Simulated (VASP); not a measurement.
TaSeS:

```
Ta Se S
1.0
     3.43333    0.00000    0.00000
    -1.71666    2.97335    0.00000
     0.00000    0.00000    6.39995
Ta Se S
1 1 1
Cartesian
  0.0000 0.0000 0.0678
  1.7167 0.9911 4.7610
  0.0000 1.9822 1.5712
```

The cell comes from a database or a generator and needn't be the stable form of this composition.

| Item | Value |
| --- | --- |
| Program | VASP 6.6.1 |
| Task | relaxation of cell and atoms |
| Functional | r2SCAN |
| Potentials or basis | VASP PAW PBE potentials, release 64 (Ta_pv, Se, S) |
| Cutoff | 600 eV |
| k mesh | 9 × 9 × 4 |
| Occupations | gaussian, width 0.05 eV |
| Spin | no spin polarisation |

At the start: pressure -1.6 GPa; volume 21.78 Å³/atom.

Q: Where does the relaxation end?

A: Over 22 steps the energy falls by 4.5 meV/atom and the volume is 21.88 Å³/atom (+0.5 %); space group P3m1 (No. 156, to 0.05 Å).

Step by step:
```tsv
step	energy change (eV)	largest force (eV/Å)	pressure (GPa)	volume (Å³)
1	0.0000	0.4607	-1.64	65.33
2	0.0126	0.5807	4.07	63.24
3	-0.0105	0.0631	0.54	64.48
4	-0.0130	0.0419	0.06	64.92
5	-0.0130	0.0381	-0.01	64.99
6	-0.0131	0.0140	0.09	65.00
7	-0.0131	0.0193	0.12	65.00
8	-0.0132	0.0253	0.09	65.03
9	-0.0132	0.0424	0.02	65.15
10	-0.0133	0.0763	-0.13	65.38
11	-0.0133	0.0734	-0.08	65.40
12	-0.0134	0.0638	-0.11	65.46
13	-0.0135	0.0449	-0.08	65.60
14	-0.0136	0.0153	-0.02	65.86
15	-0.0136	0.0226	-0.04	65.74
16	-0.0136	0.0171	-0.04	65.78
17	-0.0136	0.0197	-0.05	65.76
18	-0.0136	0.0213	-0.06	65.75
19	-0.0136	0.0145	-0.03	65.71
20	-0.0136	0.0136	0.07	65.62
21	-0.0136	0.0134	0.05	65.65
22	-0.0136	0.0051	0.00	65.64
```

Final structure:
```
CELL_PARAMETERS angstrom
3.44501 0.00000 0.00000
-1.72251 2.98347 0.00000
0.00000 0.00000 6.38612
ATOMIC_POSITIONS crystal
Ta 0.00000 0.00000 0.01047
Se 0.66667 0.33333 0.74868
S 0.33333 0.66667 0.24085
```

Caveat: the PAW data sets were made with another functional, which shifts forces and pressure a little.

The r2SCAN cell relaxation behind this (3 atoms in its input) needed 22 min of wall time on one MPI rank of Intel Xeon Platinum 8488C (Sapphire Rapids). Launch command: `mpirun -np 1 vasp_std > vasp.out`. The host was shared with other jobs.
